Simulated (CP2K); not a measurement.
AlNi under changes of volume

One of the cells (11.956 Å³/atom); the others are scaled copies at fixed shape and fractional positions:

```
Ni Al
1.0
     2.88100    0.00000    0.00000
     0.00000    2.88100    0.00000
     0.00000    0.00000    2.88100
Ni Al
1 1
Cartesian
  1.4405 1.4405 1.4405
  0.0000 0.0000 0.0000
```

```yaml
Program: CP2K 2026.2
Functional: LDA
Potentials_or_basis: GTH_POTENTIALS Ni GTH-PADE-q18, Al GTH-PADE-q3; TZVP-MOLOPT-PBE-GTH basis
Density_cutoff: 8844 eV
k_mesh: 9 × 9 × 9
Occupations: fermi-dirac, width 0.1 eV
Spin: collinear spin, ferromagnetic start
Starting_moments: "[1.0, 0.0] μB"
```

| volume (Å³/atom) | energy over the lowest point (meV/atom) | pressure (GPa) |
| --- | --- | --- |
| 11.239 | 0.00 | -3.2 |
| 11.478 | 8.08 | -7.6 |
| 11.717 | 22.67 | -11.6 |
| 11.956 | ? | ? |
| 12.196 | 68.38 | -18.5 |
| 12.435 | 98.37 | -21.4 |
| 12.674 | 132.57 | -24.1 |

Question: What does the run at 11.956 Å³/atom give?

Answer: Energy over the lowest point 42.91 meV/atom; pressure -15.2 GPa.

Worked out: A Birch-Murnaghan fit of order 3 (a polynomial in V^(-2/3)) to the other rows has its minimum at 11.09 Å³/atom, just outside them, with B0 = V·E''(V) = 237 GPa and B' = 4.0. It gives 42.87 meV/atom at 11.956 Å³/atom, against the run's 42.91, and -dE/dV = -15.4 GPa, against -15.2.

Energies are extrapolated to zero smearing.

Caveats: the basis of atomic orbitals isn't converged, which shifts pressures, moduli and gaps.

Timing: 7 timed runs behind this (LDA single point; inputs of 2 atoms) took 88 s to 4.7 min of wall time each (median 2.8 min), on 2 threads of Intel Xeon Platinum 8488C (Sapphire Rapids). Launch command: `OMP_NUM_THREADS=2 cp2k.psmp -i alni_eos.inp -o alni_eos.out`. The hosts were shared, so the times are rough.
